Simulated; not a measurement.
Crystal: HgS.

```
Hg S
1.0
     0.00000    2.92585    2.92585
     2.92585    0.00000    2.92585
     2.92585    2.92585    0.00000
Hg S
1 1
Cartesian
  0.0000 0.0000 0.0000
  4.3888 4.3888 4.3888
```

Measurements of this composition are mostly on another form, of space group No. 152.

| Property | Result |
| --- | --- |
| Program | unnamed code |
| Task | relaxation of cell and atoms |
| Functional | revPBE |
| Potentials or basis | built-in PAW |
| Cutoff | 420 eV (not typed: the program's choice for these potentials) |
| k mesh | 8 × 8 × 8 |
| Occupations | fermi-dirac, width 0.05 eV |
| Spin | no spin polarisation |

At the start: volume 25.05 Å³/atom.

Q: How do energy, volume and symmetry change on relaxing?

A: It ends after 5 steps and the volume is 27.74 Å³/atom (+10.8 %); space group F-43m (No. 216, to 0.05 Å).

The path:
```
step  energy change (eV)  largest force (eV/Å)  volume (Å³)
   1              0.0000                0.0000        50.09
   2             -0.0881                0.0000        55.12
   3             -0.0884                0.0000        55.42
   4             -0.0884                0.0000        55.49
   5             -0.0892                0.0000        55.49
```

Final structure:
```cif
data_structure
_symmetry_space_group_name_H-M 'P 1'
_symmetry_Int_Tables_number 1
_cell_length_a 4.2812
_cell_length_b 4.2812
_cell_length_c 4.2812
_cell_angle_alpha 60.000
_cell_angle_beta 60.000
_cell_angle_gamma 60.000
_cell_volume 55.49
loop_
_atom_site_label
_atom_site_type_symbol
_atom_site_fract_x
_atom_site_fract_y
_atom_site_fract_z
_atom_site_occupancy
Hg1 Hg 0.00000 0.00000 0.00000 1
S1 S 0.75000 0.75000 0.75000 1
```

Caveat: the plane-wave basis is chosen anew once the cell has moved, so the energies of steps on either side of that aren't comparable; the volume moved by +11 % from the deposited cell, more than functionals usually miss; the PAW data sets come from PBE, with cores solved anew for the run's functional, which leaves a small shift of forces and pressure.

Timing: the revPBE cell relaxation behind this (2 atoms in its input) took 14 s (wall time) on 2 threads of Intel Xeon at 2.5 GHz (Skylake/Cascade Lake), with a peak memory of 0.38 GiB. Command: `dft run input.yaml --threads 2 --pin off --max-ram 5632MiB --backend cpu --events-out ev --progress --plain --runs-dir out`. The host was shared, so the time is rough. The program was a development build.
